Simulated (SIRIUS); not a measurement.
# LuP (Fm-3m) in SIRIUS: notebook

Runs on LuP. Level: PBE. Tasks: equation of state.

Everything below comes from runs of SIRIUS 7.12.0. Logs are shortened: lines on timing, memory, paths and dates and some standing lists are left out, and cuts for length are marked. The log counts tension as positive stress, the text compression.

### 1 Starting point

Symmetry: Fm-3m, No. 225, cubic system. Conventional cell: a = 5.524 Å, b = 5.524 Å, c = 5.524 Å, α = 90.00°, β = 90.00°, γ = 90.00°. Around Lu (site symmetry m-3m) lie 6 P at 2.76 Å. P (site symmetry m-3m) is surrounded by 6 Lu at 2.76 Å.

The cell comes from a database or a generator and needn't be the stable form of this composition.

### 2 Equation of state, PBE, 19.80 Å³/atom (volume scaled by 0.94)

Input file sirius.json:

```json
{
  "control": {
    "processing_unit": "cpu",
    "std_evp_solver_name": "lapack",
    "gen_evp_solver_name": "lapack",
    "verbosity": 2,
    "print_forces": false,
    "ortho_rf": true,
    "use_second_variation": true,
    "rmt_max": 3.0,
    "num_bands_to_print": 24,
    "save_wf": true
  },
  "parameters": {
    "electronic_structure_method": "full_potential_lapwlo",
    "xc_functionals": ["XC_GGA_X_PBE", "XC_GGA_C_PBE"],
    "core_relativity": "dirac",
    "valence_relativity": "iora",
    "num_fv_states": 26,
    "smearing": "gaussian",
    "smearing_width": 0.0018374661,
    "pw_cutoff": 20,
    "gk_cutoff": 3.51,
    "lmax_apw": 11,
    "lmax_rho": 8,
    "lmax_pot": 8,
    "num_mag_dims": 0,
    "auto_rmt": 0,
    "ngridk": [8, 8, 8],
    "shiftk": [0, 0, 0],
    "num_dft_iter": 80,
    "energy_tol": 1e-07,
    "density_tol": 1e-05,
    "use_symmetry": true
  },
  "settings": {"tol_ne": 1e-10},
  "iterative_solver": {"type": "exact"},
  "mixer": {"type": "anderson", "beta": 0.5, "max_history": 8},
  "unit_cell": {
    "lattice_vectors": [[0.0, 5.1126109917, 5.1126109917], [5.1126109917, 0.0, 5.1126109917], [5.1126109917, 5.1126109917, 0.0]],
    "atom_types": ["Lu", "P"],
    "atom_files": {"Lu": "Lu.json", "P": "P.json"},
    "atoms": {"Lu": [[0.0, 0.0, 0.0]], "P": [[0.5, 0.5, 0.5]]}
  }
}
```

Input file Lu.json:

```json
{
  "name": "lutetium",
  "symbol": "Lu",
  "number": 71,
  "mass": 174.9668,
  "rmin": 1e-06,
  "rmt": 2.65,
  "nrmt": 800,
  "rinf": 19.67,
  "core": "1s2s2p3s3p3d4s4p4d",
  "valence": [
    {"basis": [{"enu": 0.29, "dme": 0, "n": 0, "auto": 0}, {"enu": 0.29, "dme": 1, "n": 0, "auto": 0}]},
    {"l": 0, "n": 1, "basis": [{"enu": 0.3876, "dme": 0, "n": 0, "auto": 0}]},
    {"l": 1, "n": 2, "basis": [{"enu": 0.39, "dme": 0, "n": 0, "auto": 0}]},
    {"l": 2, "n": 3, "basis": [{"enu": 0.39, "dme": 0, "n": 0, "auto": 0}]},
    {"l": 3, "n": 4, "basis": [{"enu": 0.292, "dme": 0, "n": 0, "auto": 0}]},
    {"l": 4, "n": 5, "basis": [{"enu": 0.39, "dme": 0, "n": 0, "auto": 0}]}
  ],
  "lo": [
    {
      "l": 0,
      "basis": [{"enu": 0.3876, "dme": 0, "n": 0, "auto": 0}, {"enu": 0.3876, "dme": 1, "n": 0, "auto": 0}]
    },
    {
      "l": 0,
      "basis": [{"enu": -1.777, "dme": 0, "n": 5, "auto": 1}, {"enu": -1.777, "dme": 1, "n": 5, "auto": 1}]
    },
    {
      "l": 0,
      "basis": [{"enu": -1.777, "dme": 1, "n": 5, "auto": 1}, {"enu": 0.3876, "dme": 0, "n": 0, "auto": 0}]
    },
    {"l": 1, "basis": [{"enu": 0.39, "dme": 0, "n": 0, "auto": 0}, {"enu": 0.39, "dme": 1, "n": 0, "auto": 0}]},
    {
      "l": 1,
      "basis": [{"enu": -0.7041, "dme": 0, "n": 5, "auto": 1}, {"enu": -0.7041, "dme": 1, "n": 5, "auto": 1}]
    },
    {
      "l": 1,
      "basis": [{"enu": -0.7041, "dme": 1, "n": 5, "auto": 1}, {"enu": 0.39, "dme": 0, "n": 0, "auto": 0}]
    },
    {"l": 2, "basis": [{"enu": 0.39, "dme": 0, "n": 0, "auto": 0}, {"enu": 0.39, "dme": 1, "n": 0, "auto": 0}]},
    {"l": 3, "basis": [{"enu": 0.292, "dme": 0, "n": 0, "auto": 0}, {"enu": 0.292, "dme": 1, "n": 0, "auto": 0}]},
    {"l": 4, "basis": [{"enu": 0.39, "dme": 0, "n": 0, "auto": 0}, {"enu": 0.39, "dme": 1, "n": 0, "auto": 0}]}
  ],
  "free_atom": [... radial grid and density of the free atom, the start of the SCF ...]
}
```

Input file P.json:

```json
{
  "name": "phosphorus",
  "symbol": "P",
  "number": 15,
  "mass": 30.973762,
  "rmin": 1e-06,
  "rmt": 2.29,
  "nrmt": 800,
  "rinf": 15.16,
  "core": "1s",
  "valence": [
    {"basis": [{"enu": 0.29, "dme": 0, "n": 0, "auto": 0}, {"enu": 0.29, "dme": 1, "n": 0, "auto": 0}]},
    {"l": 0, "n": 1, "basis": [{"enu": 0.2855, "dme": 0, "n": 0, "auto": 0}]},
    {"l": 1, "n": 2, "basis": [{"enu": 0.39, "dme": 0, "n": 0, "auto": 0}]},
    {"l": 2, "n": 3, "basis": [{"enu": 0.39, "dme": 0, "n": 0, "auto": 0}]}
  ],
  "lo": [
    {
      "l": 0,
      "basis": [{"enu": 0.2855, "dme": 0, "n": 0, "auto": 0}, {"enu": 0.2855, "dme": 1, "n": 0, "auto": 0}]
    },
    {
      "l": 0,
      "basis": [{"enu": -5.7606, "dme": 0, "n": 2, "auto": 1}, {"enu": -5.7606, "dme": 1, "n": 2, "auto": 1}]
    },
    {"l": 1, "basis": [{"enu": 0.39, "dme": 0, "n": 0, "auto": 0}, {"enu": 0.39, "dme": 1, "n": 0, "auto": 0}]},
    {
      "l": 1,
      "basis": [{"enu": -3.9788, "dme": 0, "n": 2, "auto": 1}, {"enu": -3.9788, "dme": 1, "n": 2, "auto": 1}]
    },
    {
      "l": 1,
      "basis": [{"enu": -3.9788, "dme": 1, "n": 2, "auto": 1}, {"enu": 0.39, "dme": 0, "n": 0, "auto": 0}]
    },
    {"l": 2, "basis": [{"enu": 0.39, "dme": 0, "n": 0, "auto": 0}, {"enu": 0.39, "dme": 1, "n": 0, "auto": 0}]}
  ],
  "free_atom": [... radial grid and density of the free atom, the start of the SCF ...]
}
```

Input file sirius_start.json:

```json
{
  "control": {
    "processing_unit": "cpu",
    "std_evp_solver_name": "lapack",
    "gen_evp_solver_name": "lapack",
    "verbosity": 1,
    "print_forces": false,
    "ortho_rf": true,
    "use_second_variation": true,
    "rmt_max": 3.0,
    "num_bands_to_print": 24,
    "save_wf": false
  },
  "parameters": {
    "electronic_structure_method": "full_potential_lapwlo",
    "xc_functionals": ["XC_LDA_X", "XC_LDA_C_PW"],
    "core_relativity": "dirac",
    "valence_relativity": "iora",
    "num_fv_states": 26,
    "smearing": "fermi_dirac",
    "smearing_width": 0.0055123983,
    "pw_cutoff": 20,
    "gk_cutoff": 2.81,
    "lmax_apw": 11,
    "lmax_rho": 8,
    "lmax_pot": 8,
    "num_mag_dims": 0,
    "auto_rmt": 0,
    "ngridk": [3, 3, 3],
    "shiftk": [0, 0, 0],
    "num_dft_iter": 30,
    "energy_tol": 0.01,
    "density_tol": 0.05,
    "use_symmetry": true
  },
  "settings": {"tol_ne": 1e-10},
  "iterative_solver": {"type": "exact"},
  "mixer": {"type": "anderson", "beta": 0.5, "max_history": 8},
  "unit_cell": {
    "lattice_vectors": [[0.0, 5.1126109917, 5.1126109917], [5.1126109917, 0.0, 5.1126109917], [5.1126109917, 5.1126109917, 0.0]],
    "atom_types": ["Lu", "P"],
    "atom_files": {"Lu": "Lu.json", "P": "P.json"},
    "atoms": {"Lu": [[0.0, 0.0, 0.0]], "P": [[0.5, 0.5, 0.5]]}
  }
}
```

Potentials or basis: all-electron FP-LAPW, apw+lo lean.

Started as:

```console
> OMP_NUM_THREADS=1 sirius.scf --input=sirius_start.json --output=start.json
> OMP_NUM_THREADS=1 sirius.scf --input=sirius.json --output=output.json --task=1
```

The log of the run:

```text
[info] SIRIUS version : 7.12.0
[info] number of MPI ranks           : 1
[info] MPI grid                      : 1 1
[info] maximum number of OMP threads : 1
[fft] FFT context for density and potential
[fft] =====================================
[fft]   plane wave cutoff                     : 20
[fft]   grid size                             : 50 50 50   total : 125000
[fft]   grid limits                           : -24 25   -24 25   -24 25
[fft]   number of G-vectors within the cutoff : 35989
[fft]   number of G-shells                    : 964
[fft] FFT context for coarse grid
[fft] =====================================
[fft]   plane wave cutoff                     : 7.02
[fft]   grid size                             : 20 20 20   total : 8000
[fft]   grid limits                           : -9 10   -9 10   -9 10
[fft]   number of G-vectors within the cutoff : 1471
[fft]   number of G-shells                    : 60
[unit cell] lattice vectors
[unit cell]   a1 :       0.0000000000      5.1126109917      5.1126109917
[unit cell]   a2 :       5.1126109917      0.0000000000      5.1126109917
[unit cell]   a3 :       5.1126109917      5.1126109917      0.0000000000
[unit cell] reciprocal lattice vectors
[unit cell]   b1 :      -0.6144791103      0.6144791103      0.6144791103
[unit cell]   b2 :       0.6144791103     -0.6144791103      0.6144791103
[unit cell]   b3 :       0.6144791103      0.6144791103     -0.6144791103
[unit cell] unit cell volume :       267.27494191 [a.u.^3]
[unit cell] 1/sqrt(omega)    :         0.06116752
[unit cell] MT volume        :       128.25495041 (47.99%)
[unit cell] IT volume        :       139.01999150 (52.01%)
[unit cell] number of atom types : 2
[unit cell] type id : 0 symbol : Lu mt_radius :   2.650000 num_atoms : 1
[unit cell] type id : 1 symbol :  P mt_radius :   2.290000 num_atoms : 1
[unit cell] total number of atoms : 2
[unit cell] number of symmetry classes : 2
[unit cell] atom id  type id  class id             position                      vector_field
[unit cell] ------------------------------------------------------------------------------------------
[unit cell]      0        0        0      0.00000   0.00000   0.00000      0.00000   0.00000   0.00000
[unit cell]      1        1        1      0.50000   0.50000   0.50000      0.00000   0.00000   0.00000
[... 351 lines left out ...]
[generate_radial_functions] {l: 1, n: 2, enu: -3.91895, dme: 1, auto: 1}
[diagonalize] Lowest band energies
[diagonalize] ik:    0   -5.737652   -5.448062   -3.918949   -3.918949   -3.918949   -3.763201   -3.763201   -3.763201   -0.261694    0.228799    0.258299    0.258299    0.258299    0.437078    0.437078    0.437078    0.472026    0.527607    0.527607    0.527607    0.588881    0.588881    0.588881    0.661204
[diagonalize] ik:    1   -5.737652   -5.448062   -3.918949   -3.918949   -3.918948   -3.763200   -3.763200   -3.763200   -0.254995    0.160845    0.259368    0.259368    0.314457    0.427451    0.429257    0.429257    0.473535    0.515747    0.515747    0.527903    0.587135    0.587135    0.592686    0.629140
[diagonalize] ik:    2   -5.737652   -5.448062   -3.918950   -3.918949   -3.918949   -3.763203   -3.763200   -3.763200   -0.236268    0.081775    0.262244    0.262244    0.351670    0.411082    0.411082    0.418928    0.485185    0.502215    0.502215    0.528591    0.541470    0.541470    0.581422    0.688828
[diagonalize] ik:    3   -5.737652   -5.448062   -3.918950   -3.918949   -3.918949   -3.763203   -3.763200   -3.763200   -0.211585    0.017740    0.265667    0.265667    0.352903    0.394086    0.394086    0.426215    0.489833    0.489833    0.504339    0.518887    0.518887    0.529320    0.567302    0.752488
[diagonalize] ik:    4   -5.737652   -5.448062   -3.918948   -3.918948   -3.918948   -3.763202   -3.763198   -3.763198   -0.198031   -0.009412    0.267295    0.267295    0.349750    0.387283    0.387283    0.430170    0.483436    0.483436    0.512620    0.514371    0.514371    0.529873    0.563567    0.783498
[diagonalize] ...
[diagonalize] ik:   24   -5.737652   -5.448062   -3.918949   -3.918949   -3.918949   -3.763204   -3.763203   -3.763202   -0.193567    0.055466    0.162390    0.170692    0.257177    0.452937    0.463083    0.491986    0.496583    0.501908    0.506734    0.512699    0.561763    0.579914    0.615409    0.683901
[diagonalize] ik:   25   -5.737652   -5.448062   -3.918949   -3.918949   -3.918949   -3.763205   -3.763203   -3.763201   -0.182146    0.039720    0.132380    0.164831    0.295733    0.429418    0.468562    0.482372    0.494674    0.501113    0.508814    0.519598    0.549747    0.592892    0.654365    0.684134
[diagonalize] ik:   26   -5.737652   -5.448062   -3.918949   -3.918949   -3.918949   -3.763204   -3.763203   -3.763201   -0.185246    0.030980    0.137532    0.184327    0.323332    0.402385    0.472681    0.474076    0.492906    0.502853    0.510745    0.519004    0.538436    0.587392    0.641267    0.715537
[diagonalize] ik:   27   -5.737652   -5.448062   -3.918949   -3.918949   -3.918949   -3.763206   -3.763204   -3.763202   -0.180221    0.071910    0.101491    0.161289    0.247037    0.464677    0.467343    0.487054    0.495618    0.501624    0.507464    0.520575    0.549185    0.589297    0.695714    0.702768
[diagonalize] ik:   28   -5.737652   -5.448062   -3.918949   -3.918949   -3.918949   -3.763205   -3.763205   -3.763201   -0.178221    0.050216    0.127989    0.127989    0.332570    0.400232    0.473303    0.473303    0.498653    0.498653    0.510655    0.520511    0.545337    0.644820    0.644820    0.716535
[generate_core_charge_density] atom class : 0
[generate_core_charge_density]   n,l,k : 1 0 1  energy :       -2329.17170829
[generate_core_charge_density]   n,l,k : 2 0 1  energy :        -403.38225083
[generate_core_charge_density]   n,l,k : 2 1 1  energy :        -385.22474710
[generate_core_charge_density]   n,l,k : 2 1 2  energy :        -344.22489749
[generate_core_charge_density]   n,l,k : 3 0 1  energy :         -98.66905665
[generate_core_charge_density]   n,l,k : 3 1 1  energy :         -90.67943155
[generate_core_charge_density]   n,l,k : 3 1 2  energy :         -81.92435129
[generate_core_charge_density]   n,l,k : 3 2 2  energy :         -68.38634127
[generate_core_charge_density]   n,l,k : 3 2 3  energy :         -66.48445458
[generate_core_charge_density]   n,l,k : 4 0 1  energy :         -25.53275207
[generate_core_charge_density]   n,l,k : 4 1 1  energy :         -22.23004619
[... 36 lines left out ...]
[find] valence_eval_sum               :     -61.39778436
[find] core_eval_sum                  :   -9462.27387865
[find] kinetic energy                 :   16548.34115453
[find] enuc                           :  -18269.94996122
[find] <rho|V^{XC}>                   :    -409.35698576
[find] <rho|E^{XC}>                   :    -313.41018129
[find] <mag|B^{XC}>                   :       0.00000000
[find] <rho|V^{H}>                    :  -25662.65583178
[find] smearing (-TS)                 :      -0.00054646
[find] SCF correction                 :       0.00002632
[find] Total energy                   :  -14866.34687755 (Ha),  -29732.69375511 (Ry)
[find] Free energy (E-TS)             :  -14866.34742402 (Ha),  -29732.69484804 (Ry)
[find] band gap (eV)                  :       0.00000000
[find] Efermi                         :       0.50827727
[find] iteration : 11, RMS (target) : 2.9718e-06 (1.0000e-05) , energy difference (target) : 3.7602e-08 (1.0000e-07)
[find] converged after 12 SCF iterations!
[find] Charges and magnetic moments
[find] --------------------------------------------------------------------------------
[find] atom      charge    core leakage
[find] --------------------------------------------------------------------------------
[find]    0   67.841894    3.167632e-09
[find]    1   13.704409    0.000000e+00
[find] total core leakage    : 3.16763194e-09
[find] interstitial charge   : 4.453702
[find] total charge          : 86.000005
[find] Energy
[find] --------------------------------------------------------------------------------
[find] valence_eval_sum               :     -61.39778436
[find] core_eval_sum                  :   -9462.27387865
[find] kinetic energy                 :   16548.34115453
[find] enuc                           :  -18269.94996122
[find] <rho|V^{XC}>                   :    -409.35698576
[find] <rho|E^{XC}>                   :    -313.41018129
[find] <mag|B^{XC}>                   :       0.00000000
[find] <rho|V^{H}>                    :  -25662.65583178
[find] smearing (-TS)                 :      -0.00054646
[find] SCF correction                 :       0.00002632
[find] Total energy                   :  -14866.34687755 (Ha),  -29732.69375511 (Ry)
[find] Free energy (E-TS)             :  -14866.34742402 (Ha),  -29732.69484804 (Ry)
[find] band gap (eV)                  :       0.00000000
[find] Efermi                         :       0.50827727
```

Run time: 1.8 min. Hardware: 1 thread of Arm Neoverse V2, shared host; peak memory 0.42 GiB.

The run converged, but a check on its numbers failed (symmetry, net force, bounds or a known fault of this set-up), so they aren't taken as properties of the crystal.

Caveat: the total energy lies far from that of the atoms, a sign of false levels; the basis is light, so values aren't converged.

(Continued in part 2 of 3.)
